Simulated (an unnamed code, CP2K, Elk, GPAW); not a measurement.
Cost and result for the equilibrium volume of ZnSe

**What was measured.** The equilibrium volume of ZnSe (Stilleite) (F-43m) is reported as 22.77 Å³/atom at 300 K (a printed reference work). The runs below try to reproduce it.

```
Se Zn
1.0
     0.00000    2.83380    2.83380
     2.83380    0.00000    2.83380
     2.83380    2.83380    0.00000
Se Zn
1 1
Cartesian
  4.2507 4.2507 4.2507
  0.0000 0.0000 0.0000
```

```tsv
rung	level	program and potentials	cutoff (eV)	k mesh	smearing	task	core time	chip	equilibrium volume (Å³/atom)	miss	notes
GGA	BLYP	unnamed code, all-electron LAPW, scalar-relativistic	-	8 × 8 × 8	fermi-dirac 0.05	relaxation of cell and atoms	54 s	Arm Neoverse V1	24.95	+9.6 %	-
non-local van der Waals functional	C09-vdW	GPAW, GPAW PAW data sets (gpaw-data 1.2.1)	600	7 × 7 × 7	fermi-dirac 0.05	equation of state	-	Arm Neoverse V2	22.87	+0.4 %	potentials made for PBE
GGA + dispersion	revPBE+D3(zero damping)	GPAW, the program's PAW data sets (release 1.2.1) made for this functional	600	7 × 7 × 7	fermi-dirac 0.05	equation of state	-	Arm Neoverse V1	22.36	-1.8 %	-
GGA + dispersion	PBE+D3(BJ)	GPAW, GPAW PAW data sets (gpaw-data 1.2.1)	600	7 × 7 × 7	fermi-dirac 0.05	equation of state	-	Intel Xeon	22.61	-0.7 %	-
GGA	PBE	GPAW, SG15 ONCV 1.2	1100	7 × 7 × 7	fermi-dirac 0.05	equation of state	-	Arm Neoverse V2	23.63	+3.8 %	-
GGA	PBEsol	unnamed code, all-electron LAPW, scalar-relativistic	-	8 × 8 × 8	fermi-dirac 0.05	equation of state	3 min	Intel Xeon Skylake/Cascade Lake	22.35	-1.8 %	-
GGA	PBE	CP2K, POTENTIAL_UZH Se GTH-PBE-q6, Zn GTH-PBE-q12; TZVP-MOLOPT-PBE-GTH basis	-	8 × 8 × 8	fermi-dirac 0.05	equation of state	-	Arm Neoverse N1	23.77	+4.4 %	atomic basis
LDA	LDA	Elk, all-electron APW+lo, large basis	-	8 × 8 × 8	fermi-dirac 0.05	equation of state	-	Arm Neoverse V2	21.58	-5.2 %	-
```

Times are single runs on shared hosts and different chips, so they are rough; meshes, cutoffs and the tasks' sizes weigh on the time. All rows: no spin polarisation. Smearing widths are in eV. Meshes differ between rows, which moves values too. Meshes are those of the run's cell of 2 atoms unless a note names another. Relaxations start from the cell shown or near it and stop with a little pressure left. Misses use the values as printed. Runs on faulty files, with rough fits or with known faults for this quantity aren't shown. No row holds spin-orbit coupling.

By rung: LDA 21.58; GGA 22.35 to 24.95; GGA + dispersion 22.36 to 22.61; non-local van der Waals functional 22.87; GGA in atomic bases 23.77 (Å³/atom). Measured: 22.77 Å³/atom at 300 K (a printed reference work). Closest, coarse meshes and atomic bases left aside, is C09-vdW (+0.4 %), and PBE misses by +3.8 % on plain settings. The runs are for a static lattice, while measurements hold temperature and zero-point motion.
